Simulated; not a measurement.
# CrI₂

Level of theory: DFT, PBE, scalar-relativistic, collinear spin; plane waves to 420 eV with PAW datasets, 8×8×2 k-mesh, Gaussian smearing of 0.05 eV; PAW files: the program's generated set soft_2.

```
Cr I
1.0
     2.08664   -3.50454    0.00000
     2.08664    3.50454    0.00000
     0.00000    0.00000   14.83043
Cr I
2 4
Direct
  0.33605 0.66395 0.87960
  0.66395 0.33605 0.37960
  0.66107 0.33893 0.77087
  0.33893 0.66107 0.27087
  0.98890 0.01110 0.48853
  0.01110 0.98890 0.98853
```

The chain of runs began from a cell as deposited in COD, expanded in volume. The relaxation kept the space group but changed the cell's proportions, one axis by 10 % at equal volume, so the results may not describe the measured structure. The database's entry of this formula in the relaxed cell's space group, Cmc2_1, has axes of 3.915 × 7.560 × 13.553 Å and 33.43 Å³/atom (1973), the relaxed one 4.173 × 7.009 × 14.830 Å and 36.15.

Magnetic state: ferromagnetic, site spin moments Cr 3.67 μB.

The cell is relaxed to zero pressure at this level.

The cell has space group Cmc2_1 (read at 0.01 Å). In it the stress is 0.00, 0.00, 0.00, 0.00, 0.00, 0.00 GPa and the largest force component 0.001 eV/Å. Each change below starts from this cell, without further relaxation. Stress is in GPa, positive in compression, in the order xx, yy, zz, yz, xz, xy; energies are counted from the cell above and are free energies with the smearing's entropy, which match forces and stress in a metal.

One atom was moved along a Cartesian axis, and these forces appeared. Which atom, and about how far?
```
atom  Fx (eV/Å)      Fy      Fz
 Cr1      0.000   0.000   0.001
 Cr2      0.115   0.013   0.014
  I3     -0.001   0.000  -0.001
  I4     -0.028  -0.012  -0.013
  I5     -0.088  -0.001  -0.001
  I6      0.001   0.000   0.000
```

Atom 4 (I) is moved by 0.08 Å along x; the energy changes by 1.0 meV per cell.

What happens when atom 4 (I) is moved by 0.05 Å along y?

The energy changes by 2.0 meV per cell, and the force on it along the shift is -0.077 eV/Å (−F/u = 1.54 eV/Å²). Stress: -0.07, -0.01, -0.01, 0.06, 0.00, 0.00.
```tsv
atom	Fx (eV/Å)	Fy	Fz
Cr1	0.000	0.000	0.000
Cr2	0.000	0.103	-0.024
I3	0.000	0.000	0.000
I4	0.000	-0.077	0.018
I5	0.000	-0.026	0.007
I6	0.000	0.000	0.000
```
In a harmonic crystal the energy would rise by −½F·u = ½ × 1.54 × 0.05² eV = 1.9 meV, close to the run's value; the rest is anharmonic or numerical.

What stress follows from an engineering strain of -2 % in xy, atoms carried along?

0.01, 0.02, 0.01, 0.00, 0.00, 0.05 GPa; the energy changes by 0.7 meV per cell.
```
atom  Fx (eV/Å)      Fy      Fz
 Cr1      0.000   0.000   0.001
 Cr2      0.000   0.000   0.001
  I3     -0.059   0.002  -0.001
  I4      0.059  -0.002  -0.001
  I5     -0.059   0.002   0.000
  I6      0.059  -0.002   0.000
```

A single strain component, atoms carried along, gave the stress -0.32, -0.27, -0.19, 0.00, 0.00, 0.00. Which component, and about how large?

An engineering strain of 1 % in xx; the energy changes by 2.2 meV per cell.

All atoms and the cell are disturbed at random:
```
CELL_PARAMETERS angstrom
2.07748 -3.45187 -0.00456
2.09101 3.45993 0.03607
0.11196 0.08598 14.75673
ATOMIC_POSITIONS crystal
Cr 0.36270 0.68653 0.88491
Cr 0.63836 0.33112 0.38265
I 0.65602 0.33308 0.77321
I 0.35165 0.64800 0.26714
I 0.97955 0.02011 0.48553
I 0.01172 0.98115 0.98457
```
Give the energy change, the stress and the forces.

136.1 meV per cell; stress 1.27, 1.79, 1.43, -0.53, 0.08, -0.25 GPa. Spin moments: Cr 3.57, 3.58 μB.
```
atom  Fx (eV/Å)      Fy      Fz
 Cr1     -0.419  -0.187  -0.531
 Cr2      0.188  -0.246  -0.344
  I3      0.155   0.088  -0.144
  I4     -0.078   0.340  -0.035
  I5     -0.111  -0.093   0.381
  I6      0.265   0.099   0.673
```

All atoms and the cell are disturbed at random:
```
CELL_PARAMETERS angstrom
2.07541 -3.51213 -0.00343
2.08942 3.52047 -0.04073
-0.15693 -0.07894 14.82630
ATOMIC_POSITIONS crystal
Cr 0.33159 0.65753 0.88090
Cr 0.65783 0.34605 0.37849
I 0.67441 0.34041 0.77075
I 0.33218 0.65009 0.26841
I 0.98473 0.00988 0.49106
I 0.01925 0.99604 0.98840
```
Give the energy change, the stress and the forces.

22.1 meV per cell; stress -0.21, -0.27, -0.38, -0.01, -0.09, 0.05 GPa.
```tsv
atom	Fx (eV/Å)	Fy	Fz
Cr1	0.154	-0.108	-0.121
Cr2	-0.088	-0.250	0.156
I3	-0.041	0.061	0.056
I4	0.050	0.125	0.088
I5	0.039	0.125	-0.242
I6	-0.115	0.047	0.063
```

These numbers lack spin–orbit coupling. The run wasn't fully tested for a lower electronic state. Site moments are of spin, integrated over atomic spheres. The structure is built of weakly bound layers, and this functional has no dispersion term, so their spacing and all that hangs on it (volume, the soft elastic constants, low modes, dielectric constants) are poorly given. Compounds of this kind are often insulators, Mott or charge-transfer ones with an open 3d shell, so the metal found may come from the functional, which lacks a U or exact exchange, or from the structure.

Time and hardware: 6 of the runs behind this (inputs of 6 atoms) took 35 s to 2.8 min of wall time each (median 58 s), on 4 threads of Arm Neoverse V2 or Intel Xeon 6975P-C (Granite Rapids). Launch command: `dft run input.yaml --threads 4 --pin off --max-ram 7168MiB --backend cpu --events-out ev --progress --plain --runs-dir out`. The hosts were shared, so the times are rough. The program was a development build.
